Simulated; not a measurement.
# 2H-MoS2 monolayer in a perpendicular field

What dipole does a perpendicular field induce in the 2H-MoS2 monolayer, and does the gap follow? A positive field points along +c.

Program: an electronic-structure code. Level of theory: plane-wave DFT, PBE-D3(BJ), built-in PAW, in the first sound run; inputs show where later runs differ. Results are calculated unless marked as measured.

The experiments to compare with:

“Impact of intrinsic and extrinsic imperfections on the electronic and optical properties of MoS2” (2019, arxiv:1905.01242) reports for MoS2, by optical absorbance, critical point analysis (exfoliated monolayer on hBN, 300 K): band gap (quasiparticle gap onset from absorbance critical point analysis) about 2.33 eV [Weak feature in second derivative of Kramers-Kronig-derived dielectric function, assigned …].

Most raw output is cut from this account.

### 1. Starting point

The cell holds 3 atoms: 2 S and 1 Mo. Cell: a = 3.180 Å, b = 3.180 Å, c = 21.263 Å, α = 90.0°, β = 90.0°, γ = 120.0°. Vacuum lies along c.

### 2. Relaxation

The starting cell is a guess, so the in-plane lattice and the atoms are relaxed first, with the slab cut off from its images along the normal. The program lengthens the vector along the normal by itself, so c and the volume that it reports differ from the typed ones.

The input, input.yaml:

```yaml
crystal:
  lattice:
    - [3.18, 0.0, 0.0]
    - [-1.59, 2.753960784, 0.0]
    - [0.0, 0.0, 21.262597738]
  atoms:
    - { symbol: S, position: [0.3333333333, 0.6666666667, 0.4232784776] }
    - { symbol: Mo, position: [0.0, 0.0, 0.5] }
    - { symbol: S, position: [0.3333333333, 0.6666666667, 0.5767215224] }
  periodic: [true, true, false]
kpoints:
  mp_grid: { grid: [12, 12, 1] }
hamiltonian:
  xc: pbe
  dispersion: d3bj
scf:
  occupations: { method: fermi_dirac, width: 0.05 }
  convergence: { dr2_threshold: 1.0e-09 }
relax:
  f_tol: 0.004
  max_steps: 90
  cell: {}
output:
  write_potential: true
  write_density: true
  volumetric_format: npy
```

Launch:

```
$ dft run input.yaml --threads 2 --pin off --max-ram 3072MiB --backend cpu --events-out ev --progress --plain --runs-dir out
```

The job ended after 53 s (2 threads of Arm Neoverse N1, shared host; peak memory 0.48 GiB).

Step by step:

```tsv
step	energy less that of the first step (eV)	largest force component (eV/Å)	volume (Å³)
1	0.0000	1.2410	265.58
2	-0.0583	0.8339	265.75
3	-0.0989	0.0743	261.43
4	-0.0992	0.0041	261.25
5	-0.0992	0.0000	261.24
6*	-0.0991	0.0001	261.24
```

Relaxation steps marked * repeat the geometry before them on a plane-wave basis chosen anew for their cell, so energy and pressure can jump there.

Forces are held to the 12 operations that the run works with; a distortion that breaks them can't arise in this run.

```tsv
cell as run	before	after	change
a (Å)	3.180	3.154	-0.8 %
b (Å)	3.180	3.154	-0.8 %
```

The atoms that moved most (Å, along periodic axes as changes of fractional coordinates times the final cell, across vacuum about the mean position):

```tsv
atom	dx	dy	dz	length
S3	0.000	0.000	-0.064	0.064
S1	0.000	0.000	0.064	0.064
```

Final coordinates:

```cif
data_structure
_symmetry_space_group_name_H-M 'P 1'
_symmetry_Int_Tables_number 1
_cell_length_a 3.1540
_cell_length_b 3.1540
_cell_length_c 30.3252
_cell_angle_alpha 90.000
_cell_angle_beta 90.000
_cell_angle_gamma 120.000
_cell_volume 261.24
loop_
_atom_site_label
_atom_site_type_symbol
_atom_site_fract_x
_atom_site_fract_y
_atom_site_fract_z
_atom_site_occupancy
S1 S 0.33333 0.66667 0.29889 1
Mo2 Mo 0.00000 0.00000 0.35058 1
S3 S 0.33333 0.66667 0.40226 1
```

The lattice constant a goes from 3.180 to 3.154 Å.

### 3. Atoms held, field 0

A sawtooth potential applies the field, turning back in the middle of the vacuum. With the dipole correction the typed value is the field outside the slab. The induced dipole is small, so the SCF threshold is tight.

The cell differs from the one that the last finished run ended in (c 30.325 → 21.135 Å).

The input, input.yaml:

```yaml
crystal:
  lattice:
    - [3.1539532935, 0.0, 0.0]
    - [-1.5769766467, 2.7314036745, 0.0]
    - [0.0, 0.0, 21.1349297994]
  atoms:
    - { symbol: S, position: [0.3333333333, 0.6666666667, 0.4258353392] }
    - { symbol: Mo, position: [0.0, 0.0, 0.5] }
    - { symbol: S, position: [0.3333333333, 0.6666666667, 0.5741646608] }
kpoints:
  mp_grid: { grid: [18, 18, 1] }
  band_path:
    path: [[0, 0, 0], [0.5, 0, 0], [0.33333333, 0.33333333, 0], [0, 0, 0]]
    npoints: 16
hamiltonian:
  xc: pbe
  dispersion: d3bj
scf:
  occupations: { method: fermi_dirac, width: 0.05 }
  convergence: { dr2_threshold: 1.0e-10 }
efield:
  axis: 3
  dipole_correction: true
  ramp_position: 0.97
  ramp_width: 0.06
  amplitude: 0
output:
  dos: { projected: true, e_range: [-6, 5] }
  bader: true
  write_potential: true
  write_density: true
  volumetric_format: npy
  elf: true
```

Elapsed: 32 s, on 2 threads; peak memory 0.45 GiB.

This step gave:

```yaml
dipole_along_the_normal: 1.73e-6 e·Å
gap_along_the_path: 1.777 eV
smallest_direct_gap_along_the_path: 1.777 eV
ionisation_energy_upper_face: 5.920 eV
electron_affinity_upper_face: 4.143 eV
gap_the_smaller_of_path_and_mesh: 1.777 eV
```

Running mean over a fixed 2.8 Å (it still follows the layers) of the planar mean; the ramp of the sawtooth is left out. Table of electron's electrostatic potential energy less the Fermi level by z:

```tsv
z (Å)	electron's electrostatic potential energy less the Fermi level (eV)
3.0	5.02
3.5	5.02
4.0	5.02
4.5	5.02
5.0	5.02
5.5	5.01
6.0	4.99
6.5	4.84
7.0	4.13
7.5	2.12
8.0	-0.330
8.5	-2.59
9.0	-5.99
9.5	-9.95
10.0	-11.6
10.5	-11.6
11.0	-11.6
11.5	-10.7
12.0	-7.11
12.5	-3.34
13.0	-0.954
13.5	1.46
14.0	3.70
14.5	4.74
15.0	4.97
15.5	5.01
16.0	5.02
16.5	5.02
17.0	5.02
17.5	5.02
18.0	5.02
```

The density of states has structure finer than the step of the table below, so its rows give means over 0.25 eV, whole bins alone (the curve runs from -6 to 1.8 eV). Peaks (eV: height): -4.810: 6.59, -4.180: 5.43, -4.070: 7.69, -2.800: 9.11, 1.440: 6.71, 1.610: 6.58, 1.720: 5.84.

Table of density of states by energy, zero at the Fermi level of the run, which the smearing sets inside the gap; means over each step:

energy (eV), density of states (states/eV a cell) and a bar:
```
    -5.75       1.86 ###########
    -5.50       0.93 ######
    -5.25       0.70 ####
    -5.00       1.90 ############
    -4.75       4.93 ##############################
    -4.50       1.83 ###########
    -4.25       2.67 ################
    -4.00       4.37 ###########################
    -3.75       1.98 ############
    -3.50       1.58 ##########
    -3.25       1.79 ###########
    -3.00       2.12 #############
    -2.75       4.82 #############################
    -2.50       2.45 ###############
    -2.25       2.35 ##############
    -2.00       2.54 ###############
    -1.75       2.60 ################
    -1.50       2.64 ################
    -1.25       1.95 ############
    -1.00       0.96 ######
    -0.75       0.00 
    -0.50       0.00 
    -0.25       0.00 
     0.00       0.00 
     0.25       0.00 
     0.50       0.00 
     0.75       0.00 
     1.00       1.05 ######
     1.25       4.47 ###########################
     1.50       3.77 #######################
```

Projected DOS per atom over height of the atomic layer and energy from the Fermi level. Layers: S Mo S from below.

Ten even steps from '_' (0.00 states/eV) to '@' (2.99 states/eV), each cell a mean:
```
::%%::
::@@::
__..__
______
______
______
______
______
__==__
..**..
::::::
--..--
==::==
::::::
..::..
..::..
==++==
......
++==++
......
..__..
------
```
Columns: height of the atomic layer (Å) from 9 to 12.1; rows upwards: energy from the Fermi level (eV) from -5.96 to 1.78.

Electronic bands along the path, in eV, zero at the Fermi level of the run, which the smearing sets inside the gap:

```tsv
point	band 10	band 11	band 12	band 13	band 14	band 15	band 16	band 17
Γ	-2.75	-2.35	-2.35	-0.98	1.94	1.94	2.18	2.18
halfway	-3.35	-2.62	-2.25	-1.66	1.27	1.52	2.07	2.97
M	-4.05	-2.83	-1.80	-1.54	1.45	1.95	3.01	3.48
halfway	-4.06	-3.25	-2.83	-1.20	1.33	2.24	2.62	3.58
K	-4.45	-3.81	-3.10	-0.90	0.88	2.14	2.72	4.11
halfway	-4.11	-2.83	-1.94	-1.69	1.03	1.64	1.83	3.35
Γ	-2.75	-2.35	-2.35	-0.98	1.94	1.94	2.18	2.18
```

Valence density in the ca plane at fractional y = 0.667, with atoms of S within 0.2 Å of it. It is the smooth field of the valence electrons, not physical close to the nuclei.

Ten even steps from '0' (0.0 e/Å³) to '9' (1.1 e/Å³), each cell a mean:
```
00000000000000000001122476322110000000000000
00000000000000000001122476321100000000000000
00000000000000000013443343344321000000000000
00000000000000000148986322479862000000000000
00000000000000000388487322696695100000000000
00000000000000000388387322695595100000000000
00000000000000000258996322589973100000000000
00000000000000000023544343345421000000000000
```
Columns run along c (16.0 Å, from fractional 0.08 to 0.84 of the cell), rows up along a (3.2 Å). Atoms in or near the plane, at fractional coordinates: S at (0.43, 0.33), S at (0.57, 0.33).

Electrostatic potential energy in the ca plane at fractional y = 0.667, with atoms of S within 0.2 Å of it. With pseudopotentials it is smooth inside the atoms' cores, unlike the true potential.

Values in eV, 5 rows by 16 columns, each cell a mean:
```
  5   5   5   5   5   5   4   1 -12 -11   1   4   5   5   5   5
  5   5   5   5   5   5   2  -5  -8  -7  -5   2   5   5   5   5
  5   5   5   5   5   5  -8 -32  -7  -8 -32  -7   5   5   5   5
  5   5   5   5   5   5 -11 -34  -9 -10 -34 -10   5   5   5   5
  5   5   5   5   5   5   0 -15  -6  -6 -15   0   5   5   5   5
```
Columns run along c (16.0 Å, from fractional 0.08 to 0.84 of the cell; values clipped at the 3rd and 97th percentile), rows up along a (3.2 Å). Atoms in or near the plane, at fractional coordinates: S at (0.43, 0.33), S at (0.57, 0.33).

ELF in the ca plane at fractional y = 0.667, with atoms of S within 0.2 Å of it. It is the smooth field of the valence electrons, not physical close to the nuclei.

Values, 5 rows by 16 columns, each cell a mean:
```
0.00 0.00 0.00 0.00 0.00 0.01 0.10 0.26 0.24 0.24 0.26 0.10 0.01 0.00 0.00 0.00
0.00 0.00 0.00 0.00 0.00 0.10 0.46 0.62 0.30 0.30 0.62 0.46 0.10 0.00 0.00 0.00
0.00 0.00 0.00 0.00 0.03 0.44 0.88 0.59 0.48 0.50 0.59 0.88 0.42 0.03 0.00 0.00
0.00 0.00 0.00 0.00 0.04 0.50 0.90 0.40 0.49 0.51 0.40 0.90 0.49 0.04 0.00 0.00
0.00 0.00 0.00 0.00 0.01 0.22 0.70 0.77 0.38 0.39 0.77 0.69 0.21 0.01 0.00 0.00
```
Columns run along c (16.0 Å, from fractional 0.08 to 0.84 of the cell), rows up along a (3.2 Å). Atoms in or near the plane, at fractional coordinates: S at (0.43, 0.33), S at (0.57, 0.33).

The gap is 1.78 eV, with the valence edge 5.92 eV and the conduction edge 4.14 eV under the upper vacuum level.

### 4. Single point, field 0.03 V/Å

Edit input.yaml of step 3 so:

```diff
@@ -25,6 +25,4 @@
   ramp_width: 0.06
-  amplitude: 0
+  amplitude: 0.03
 output:
-  dos: { projected: true, e_range: [-6, 5] }
-  bader: true
   write_potential: true
@@ -32,2 +30 @@
   volumetric_format: npy
-  elf: true
```

Elapsed: 20 s, on 2 threads; peak memory 0.42 GiB.

The dipole is 0.00730 e·Å, and the gap 1.777 eV.

### 5. Atoms held, field -0.03 V/Å

Edit input.yaml of step 4 so:

```diff
@@ -25,3 +25,3 @@
   ramp_width: 0.06
-  amplitude: 0.03
+  amplitude: -0.03
 output:
```

Elapsed: 21 s, on 2 threads; peak memory 0.42 GiB; 41 s of CPU time.

The dipole is -0.00730 e·Å, and the gap 1.777 eV.

### 6. Single point, field 0.15 V/Å

Edit input.yaml of step 5 so:

```diff
@@ -25,3 +25,3 @@
   ramp_width: 0.06
-  amplitude: -0.03
+  amplitude: 0.15
 output:
```

The job ended after 21 s (2 threads; peak memory 0.43 GiB; 42 s of CPU time).

The dipole is 0.0365 e·Å, and the gap 1.777 eV.

### 7. Single point, field 0.25 V/Å

Edit input.yaml of step 6 so:

```diff
@@ -25,3 +25,3 @@
   ramp_width: 0.06
-  amplitude: 0.15
+  amplitude: 0.25
 output:
```

The job ended after 21 s (2 threads; peak memory 0.42 GiB).

The dipole is 0.0609 e·Å, and the gap 1.777 eV.

### 8. Single point, field -0.25 V/Å

Edit input.yaml of step 7 so:

```diff
@@ -25,4 +25,6 @@
   ramp_width: 0.06
-  amplitude: 0.25
+  amplitude: -0.25
 output:
+  dos: { projected: true, e_range: [-6, 5] }
+  bader: true
   write_potential: true
@@ -30 +32,2 @@
   volumetric_format: npy
+  elf: true
```

It took 36 s on 2 threads; peak memory 0.43 GiB; 72 s of CPU time.

The dipole is -0.0609 e·Å, and the gap 1.777 eV.

### 9. Response, atoms held

This step: plane-wave DFT, PBE-D3(BJ), built-in PAW; response to a field along the normal, atoms held.

The dipoles give the slope, and the difference of two potentials shows where the field is screened.

Numbers from this step:

| Item | Value |
| --- | --- |
| equivalent conductor thickness p/(ε₀AE) | 5.113 Å |
| distance between the outer atoms | 3.135 Å |

The dipole of the cell by applied field:

```tsv
applied field (V/Å)	dipole of the cell (e·Å)
-0.250	-0.0609
-0.030	-0.00730
0.000	1.7e-6
0.030	0.00730
0.150	0.0365
0.250	0.0609
```

Local field over the applied field, running mean. From the potentials at -0.03 and 0.03 V/Å; running mean over 2.5 Å. Table of local field over applied field by z:

z (Å), local field over applied field and a bar:
```
      4.5      0.999 ##############################
      5.0      0.997 ##############################
      5.5      0.990 ##############################
      6.0      0.971 #############################
      6.5      0.923 ############################
      7.0      0.821 ########################
      7.5      0.668 ####################
      8.0      0.494 ##############
      8.5      0.318 #########
      9.0      0.174 ####
      9.5      0.088 ##
     10.0      0.054 
     10.5      0.039 
     11.0      0.048 
     11.5      0.076 #
     12.0      0.144 ###
     12.5      0.274 #######
     13.0      0.445 #############
     13.5      0.622 ##################
     14.0      0.784 #######################
     14.5      0.902 ###########################
     15.0      0.962 #############################
     15.5      0.987 ##############################
     16.0      0.996 ##############################
     16.5      0.999 ##############################
     17.0      1.000 ##############################
```

Electrons, planar mean, per unit field. Table of induced electron density by z:

z (Å), induced electron density (e/Å³ per V/Å) and a bar from the least value:
```
     4.11    0.00000 ###############
     4.55    0.00000 ###############
     4.99    0.00001 ###############
     5.43    0.00004 ###############
     5.87    0.00010 ###############
     6.31    0.00025 ################
     6.75    0.00061 ##################
     7.19    0.00140 #####################
     7.63    0.00276 ##########################
     8.07    0.00365 ##############################
     8.51    0.00198 #######################
     8.95    0.00093 ###################
     9.39    0.00070 ##################
     9.83   -0.00047 #############
    10.27   -0.00022 ##############
    10.86    0.00022 ################
    11.30    0.00047 #################
    11.74   -0.00070 ############
    12.18   -0.00093 ###########
    12.62   -0.00198 #######
    13.06   -0.00365 
    13.50   -0.00276 ####
    13.94   -0.00140 #########
    14.38   -0.00061 ############
    14.82   -0.00025 ##############
    15.26   -0.00010 ###############
    15.70   -0.00004 ###############
    16.14   -0.00001 ###############
    16.59    0.00000 ###############
    17.03    0.00000 ###############
```

The smaller of the gaps on the path and on the k-mesh, counted as 0 under 0.03 eV. The gap stays at 1.78 eV for applied field from -0.25 to 0.25 V/Å.

By hand: between -0.03 and 0.03 V/Å the dipole changes by 0.01460 e·Å, a slope of 0.2434 e·Å²/V. A perfect conductor of thickness t has p = ε₀AEt, so t = 180.95 × 0.2434 / 8.615 = 5.11 Å (e/ε₀ = 180.95 V·Å, A in Å²).

The induced dipole is that of a conductor 5.11 Å thick.

(Continued in part 2 of 2.)

[Logs are printed without paths, hosts, clocks, repeated set-up lines and the standing remarks that a program may print on its own settings, such as how far it seeks lower states.]

[Hosts, paths, dates, database ids (printed as entryN), source tags and the programs' standing remarks are cut or masked in the printed files.]

[Maps of the electrostatic potential energy from the program leave out the sawtooth potential of an applied field or a dipole correction, so their vacuum need not be flat; planar profiles and work functions include it.]

[The density of states shown here was stored with 400 of the rows of the run's finer table, so its peaks can read low, often by over a quarter, or be missed, and its means over a window can be off by a tenth or more.]
